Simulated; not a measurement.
Bulk crystal (MoSe₂) after relaxation:

```
Mo Se
1.0
     1.63603    0.94456    6.56524
    -1.63603    0.94456    6.56524
     0.00000   -1.88912    6.56524
Mo Se
1 2
Direct
  0.66683 0.66683 0.66683
  0.24904 0.24904 0.24904
  0.41790 0.41790 0.41790
```

Miller indices refer to the conventional cell of R3m (No. 160), a = 3.272 Å, b = 3.272 Å, c = 19.696 Å, α = 90.00°, β = 90.00°, γ = 120.00°. The bulk's gap is 0.91 eV.

Consider the (110) slab of 7 planes, 9.8 Å thick with 15 Å of vacuum as cut; outer planes MoSe2 (top) and MoSe2 (bottom), all atoms relaxed.

Method: DFT PBEsol, scalar-relativistic, plane waves, PAW. Settings: cutoff 420 eV, Γ-centred mesh 5×4×1 on the computed 21-atom cell, Gaussian smearing of 0.05 eV; no spin polarisation. A dipole correction removes the field between periodic images along c.

(1) Predict the surface energy (mean of both faces).

(2) Give the gap of the slab on the mesh.

(3) Give the bulk valence band top under the vacuum level.

(4) Predict the bulk conduction band bottom under the vacuum level.

(5) The top two planes lie 1.636 Å apart in the bulk. How does relaxation change this?

An odd mesh misses points on the zone edge, so a gap read on it can be too wide. Gaps are read on the k points sampled, so a band crossing between them can be missed.

## Answers

(1) 1.78 J/m².

(2) 0.08 eV.

(3) 4.73 eV.

(4) 3.82 eV.

(5) The spacing becomes 1.549 Å (-5.3 %), and the top plane rumples by 0.450 Å.

The reference crystal is a form of MoSe2, which isn't its usual structure.

Wall time of the runs, where recorded: PBEsol single point (2 runs, 3 to 21 atoms), 36 to 93 s each on 1 to 4 threads; PBEsol cell relaxation (3 atoms), 2 min on one thread; PBEsol relaxation (21 atoms), 8.9 min on 4 threads. They ran on Arm Neoverse V2 or Intel Xeon Platinum 8259CL (Skylake/Cascade Lake). This isn't a like-for-like benchmark. The hosts were shared with other jobs. The program was a development build.
